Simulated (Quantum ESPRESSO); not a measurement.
NbTe2:

```xyz
3
Lattice="3.7205 0.0000 0.0000 -1.8602 3.2220 0.0000 0.0000 0.0000 7.1483" Properties=species:S:1:pos:R:3 pbc="T T T"
Te    0.0000    2.1480    1.8183
Te    1.8602    1.0740    5.3300
Nb    0.0000    0.0000    0.0000
```

Measurements of this composition are mostly on another form, of space group No. 12.

| Item | Value |
| --- | --- |
| Program | Quantum ESPRESSO 7.5 |
| Task | phonons and electron-phonon coupling |
| Functional | PBE |
| Potentials or basis | GBRV 1.5 PBE |
| Cutoff | 612 eV |
| Density cutoff | 4898 eV |
| k mesh | 6 × 6 × 3 |
| Occupations | methfessel-paxton, width 0.272 eV |
| Spin | no spin polarisation |
| Mixing beta | 0.5 |
| Most SCF iterations | 120 |
| SCF threshold | 6e-10 Ry |
| q mesh | 2 × 2 × 1 |

The cell and the atoms were relaxed first, to 28.09 Å³/atom (a = 3.690 Å, b = 3.690 Å, c = 7.144 Å, α = 90.00°, β = 90.00°, γ = 120.00°), and the response was taken there.

Levels for the coupling come from a 18 × 18 × 9 mesh; ten broadenings of the double delta from 0.07 to 0.68 eV; Tc from the McMillan formula in the Allen-Dynes form.

Question: How strong is the electron-phonon coupling, and what superconducting temperature follows?

Answer: Over broadenings from 0.27 to 0.54 eV, λ lies between 0.33 and 0.36 and ω_log near 167 K, which gives Tc from 0.2 to 0.4 K at μ* = 0.10 and from 0.0 to 0.1 K at μ* = 0.13.

Electron-phonon coupling by broadening of the double delta (levels on a 18 × 18 × 9 mesh):
| broadening (eV) | λ | N(E_F) (states/eV a spin and cell) | ω_log (K) | Tc, μ* 0.10 (K) | Tc, μ* 0.13 (K) |
| --- | --- | --- | --- | --- | --- |
| 0.07 | 0.45 | 1.108 | 149 | 1.1 | 0.6 |
| 0.14 | 0.35 | 1.117 | 158 | 0.3 | 0.1 |
| 0.20 | 0.34 | 1.075 | 163 | 0.2 | 0.1 |
| 0.27 | 0.33 | 1.026 | 166 | 0.2 | 0.1 |
| 0.34 | 0.33 | 0.977 | 168 | 0.2 | 0.0 |
| 0.41 | 0.33 | 0.935 | 168 | 0.2 | 0.1 |
| 0.48 | 0.34 | 0.904 | 168 | 0.3 | 0.1 |
| 0.54 | 0.36 | 0.885 | 166 | 0.4 | 0.1 |
| 0.61 | 0.39 | 0.875 | 165 | 0.6 | 0.2 |
| 0.68 | 0.42 | 0.874 | 163 | 0.9 | 0.4 |

Coupling and linewidth of each mode at the computed q points (broadening 0.27 eV):
| q | cm⁻¹ | λ of the modes | linewidths (GHz) |
| --- | --- | --- | --- |
| (0.00, -0.50, 0.00) | 73 84 92 114 135 136 146 179 208 | 0.10 0.01 0.02 0.01 0.15 0.01 0.01 0.01 0.05 | 7 1 2 2 32 3 3 5 27 |

The same from a weighted sum over the computed q points, without interpolation:
```csv
broadening (eV),λ,ω_log (K),"Tc, μ* 0.10 (K)","Tc, μ* 0.13 (K)"
0.07,0.40,168,0.7,0.3
0.14,0.33,171,0.2,0.0
0.20,0.33,171,0.2,0.0
0.27,0.33,171,0.2,0.0
0.34,0.33,171,0.2,0.0
0.41,0.34,170,0.2,0.1
0.48,0.35,168,0.3,0.1
0.54,0.37,166,0.4,0.2
0.61,0.40,164,0.7,0.3
0.68,0.43,161,1.0,0.5
```

The smallest broadenings aren't converged on these meshes, and μ* is assumed, not computed; spin fluctuations are left out.

Caveat: the k mesh is coarse; the mesh is thin for the phonons of a metal; the layers were relaxed without a dispersion term, so their spacing and the soft interlayer modes are unreliable; λ from interpolated matrix elements is rough: modes that symmetry makes equal can differ by tens of percent; this functional lacks dispersion, which binds the layers, so the pressure and a relaxed spacing across them are unreliable; the q mesh is small, so phonon branches between its points and thermal values are rough.

Timing: the Quantum ESPRESSO run behind this (3 atoms in its input) took 34 min (wall time) on one thread of Arm Neoverse V2. The host was shared, so the time is rough.
